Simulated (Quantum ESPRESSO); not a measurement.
A run of Quantum ESPRESSO 7.5 is set up as follows.

The input pw.in:

```
&CONTROL
  calculation = 'scf'
  prefix = 'pwscf'
  outdir = './tmp'
  pseudo_dir = './pseudo'
  tprnfor = .true.
  tstress = .true.
  disk_io = 'nowf'
/
&SYSTEM
  ibrav = 0
  nat = 2
  ntyp = 2
  ecutwfc = 88
  nbnd = 14
  occupations = 'smearing'
  smearing = 'fd'
  degauss = 0.00367493
/
&ELECTRONS
  conv_thr = 4d-10
  electron_maxstep = 120
  mixing_beta = 0.5
/
ATOMIC_SPECIES
Y     88.9058 Y_ONCV_PBE-1.2.upf
N     14.0070 N_ONCV_PBE-1.2.upf
CELL_PARAMETERS angstrom
   0.0000000000    2.6479930000    2.6479930000
   2.6479930000    0.0000000000    2.6479930000
   2.6479930000    2.6479930000    0.0000000000
ATOMIC_POSITIONS crystal
Y      0.0000000000    0.0000000000    0.0000000000
N      0.2500000000    0.2500000000    0.2500000000
K_POINTS automatic
5 5 5 0 0 0
```

Potentials or basis: SG15 PBE 1.2.

Command:

```sh
$ OMP_NUM_THREADS=1 mpirun -n 2 pw.x -nk 2 -in pw.in > pw.out
```

Task: What does it give for the band gap on the k mesh?

Result: 2.26 eV, indirect (least direct gap 2.48 eV).

Task: Predict the pressure.

Result: -1.0 GPa.

Caveat: an odd mesh through Γ misses points on the zone boundary, where band edges often lie.

Time and hardware: the PBE single point behind this (2 atoms in its input) took 5.3 s (wall time) on 2 MPI ranks of Arm Neoverse V2. The host was shared, so the time is rough.
